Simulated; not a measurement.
Geometry optimisation: input, command and trajectory.

```yaml
crystal:
  lattice:
    - [-4.239, 4.239, 3.59275]
    - [4.239, -4.239, 3.59275]
    - [4.239, 4.239, -3.59275]
  atoms:
    - { symbol: Tl, position: [0.25, 0.25, 0.0] }
    - { symbol: Tl, position: [0.75, 0.75, 0.0] }
    - { symbol: In, position: [0.75, 0.25, 0.5] }
    - { symbol: In, position: [0.25, 0.75, 0.5] }
    - { symbol: Te, position: [0.68, 0.18, 0.86] }
    - { symbol: Te, position: [0.18, 0.32, 0.5] }
    - { symbol: Te, position: [0.32, 0.82, 0.14] }
    - { symbol: Te, position: [0.82, 0.68, 0.5] }
basis:
  ecutwfc: 420
kpoints:
  mp_grid: { grid: [4, 4, 4] }
hamiltonian:
  xc: pbe
  dispersion: d3bj
scf:
  occupations: { method: gaussian, width: 0.02 }
output:
  forces: true
  stress: true
  eigenvalues: true
relax:
  adjacent_minimum: "off"
  f_tol: 0.02
  max_steps: 70
  cell: { stress_tol: 0.1 }
```

```bash
dft run input.yaml --threads 2 --pin off --max-ram 5120MiB --backend cpu --events-out ev --progress --plain --runs-dir out
```

The calculation used DFT PBE+D3(BJ), scalar-relativistic, plane waves, PAW.

Of 4 frames 4 are shown, positions in Å and forces in eV/Å; the SCF threshold varies from step to step. Steps run on the plane waves of an earlier cell, with a Pulay correction in the pressure. The basis is chosen afresh for the last frame, the zero of the energies, and can be on the way; energy and pressure step there, also at an unchanged geometry.

```xyz
8
Lattice="-4.2390 4.2390 3.5928 4.2390 -4.2390 3.5928 4.2390 4.2390 -3.5928" Properties=species:S:1:pos:R:3:forces:R:3 pbc="T T T" step=1 free_energy_over_end_meV_per_atom=4.08 pressure_GPa=0.66
Tl    0.0000    0.0000    1.7964    0.0000    0.0000    0.0000
Tl    0.0000    0.0000    5.3891    0.0000    0.0000    0.0000
In    0.0000    4.2390    1.7964    0.0000    0.0000    0.0000
In    4.2390    0.0000    1.7964    0.0000    0.0000    0.0000
Te    1.5260    5.7650    0.0000    0.2460    0.2460    0.0000
Te    2.7130    1.5260    0.0000   -0.2460    0.2460    0.0000
Te    2.7130   -1.5260    3.5928   -0.2460   -0.2460    0.0000
Te    1.5260    2.7130    3.5928    0.2460   -0.2460    0.0000
8
Lattice="-4.2353 4.2353 3.5864 4.2353 -4.2353 3.5864 4.2353 4.2353 -3.5864" Properties=species:S:1:pos:R:3:forces:R:3 pbc="T T T" step=2 free_energy_over_end_meV_per_atom=1.39 pressure_GPa=-0.47
Tl    0.0000    0.0000    1.7932    0.0000    0.0000    0.0000
Tl    0.0000    0.0000    5.3795    0.0000    0.0000    0.0000
In    0.0000    4.2353    1.7932    0.0000    0.0000    0.0000
In    4.2353    0.0000    1.7932    0.0000    0.0000    0.0000
Te    1.5800    5.8153    0.0000   -0.1340   -0.1340    0.0000
Te    2.6553    1.5800    0.0000    0.1340   -0.1340    0.0000
Te    2.6553   -1.5800    3.5864    0.1340    0.1340    0.0000
Te    1.5800    2.6553    3.5864   -0.1340    0.1340    0.0000
8
Lattice="-4.2285 4.2285 3.5938 4.2285 -4.2285 3.5938 4.2285 4.2285 -3.5938" Properties=species:S:1:pos:R:3:forces:R:3 pbc="T T T" step=3 free_energy_over_end_meV_per_atom=-0.03 pressure_GPa=-0.06
Tl    0.0000    0.0000    1.7969    0.0000    0.0000    0.0000
Tl    0.0000    0.0000    5.3906    0.0000    0.0000    0.0000
In    0.0000    4.2285    1.7969    0.0000    0.0000    0.0000
In    4.2285    0.0000    1.7969    0.0000    0.0000    0.0000
Te    1.5595    5.7880    0.0000   -0.0090   -0.0090    0.0000
Te    2.6690    1.5595    0.0000    0.0090   -0.0090    0.0000
Te    2.6690   -1.5595    3.5938    0.0090    0.0090    0.0000
Te    1.5595    2.6690    3.5938   -0.0090    0.0090    0.0000
8
Lattice="-4.2285 4.2285 3.5938 4.2285 -4.2285 3.5938 4.2285 4.2285 -3.5938" Properties=species:S:1:pos:R:3:forces:R:3 pbc="T T T" step=4 free_energy_over_end_meV_per_atom=0.00 pressure_GPa=-0.06
Tl    0.0000    0.0000    1.7969    0.0000    0.0000    0.0000
Tl    0.0000    0.0000    5.3906    0.0000    0.0000    0.0000
In    0.0000    4.2285    1.7969    0.0000    0.0000    0.0000
In    4.2285    0.0000    1.7969    0.0000    0.0000    0.0000
Te    1.5595    5.7880    0.0000   -0.0090   -0.0090    0.0000
Te    2.6690    1.5595    0.0000    0.0090   -0.0090    0.0000
Te    2.6690   -1.5595    3.5938    0.0090    0.0090    0.0000
Te    1.5595    2.6690    3.5938   -0.0090    0.0090    0.0000
```

It took 28 s on 2 threads of Arm Neoverse V2 (shared host), peak memory 0.69 GiB.

Spin–orbit coupling is left out, which can shift energies with elements as heavy as these. An atom lies near a switch of its D3 coefficient C6 between reference coordination numbers, so the dispersion energy changes steeply there and can make or shift the minimum.